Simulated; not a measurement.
Input and command of a calculation (plane waves; scalar-relativistic PAW potentials unless the input names others):

```yaml
crystal:
  lattice:
    - [3.8861643692, 0.0, 0.0]
    - [-1.9430821846, 3.3655170671, 0.0]
    - [0.0, 0.0, 5.93352]
  atoms:
    - { symbol: Sn, position: [0.0, 0.0, 0.0] }
    - { symbol: S, position: [0.6666666667, 0.3333333333, 0.2639] }
    - { symbol: S, position: [0.3333333333, 0.6666666667, 0.7361] }
basis:
  ecutwfc: 500
kpoints:
  mp_grid: { grid: [12, 12, 6] }
hamiltonian:
  xc: r2scan
scf:
  occupations: { method: gaussian, width: 0.05 }
  max_iter: 2
output:
  forces: true
  eigenvalues: true
  stress: true
```

```bash
dft run input.yaml --threads 1 --pin off --max-ram 2560MiB --backend cpu --events-out ev --progress --plain --runs-dir out
```

Abridged log:
```
Basis set: ecut = 500 eV, 1959 PW (Γ), exchange–correlation on 120×120×180 points (64 copies of the dense FFT grid, shifted against one another)
Bands: 17, of which v1, the nominal top of the filled ones, is band 13 counted from 1 (12 counted from 0)
Symmetry: 12 space group operations
k-points: 100 of 864
SCF iter   1: F=—  HF=-7851.260857 eV  |F-HF|=—  |Δ(HF+E_count)|=         —  Δρ=6.34e-3  dr2=3.01e-2  dr2_τ=9.03e-3  ethr=1.77e-3  ⟨swp⟩=4.3  Hψ=20180  notcnv=0
SCF iter   2: F=—  HF=-7851.270164 eV  |F-HF|=—  |Δ(HF+E_count)|=   9.31e-3  Δρ=3.54e-3  dr2=8.49e-3  dr2_τ=6.74e-5  ethr=1.16e-4  ⟨swp⟩=3.1  Hψ=10211  notcnv=0
```

**Question.** Find the fault.

**Answer.** The fault is too few SCF iterations (scf.max_iter: not typed → 2, the first being the value of the sound run). Setting it back cures it. The log, from which this was withheld above, says: «Error: did not converge after 2 iterations: dr2 = 8.49e-3 (threshold 1.00e-7), under the density mixer `msr1`, which `scf.mixing.algorithm: auto` chose by the deck's other keys (type `scf.mixing.algorithm: msr1` to keep it); raise `scf.max_iter`, which need not help a stalled SCF, or adjust the mixing (`scf.mixing`) or, under a smearing, its width (`scf.occupations.width` …» The run stopped without converging. A reference run from the same start on usual settings converged with pressure -9.47 GPa, largest force 1.484 eV/Å, gap on the mesh 0.95 eV.

Time: 18 s on 1 thread of AMD EPYC 7R43 64-Core Processor (Zen 3) (shared host), peak memory 0.55 GiB.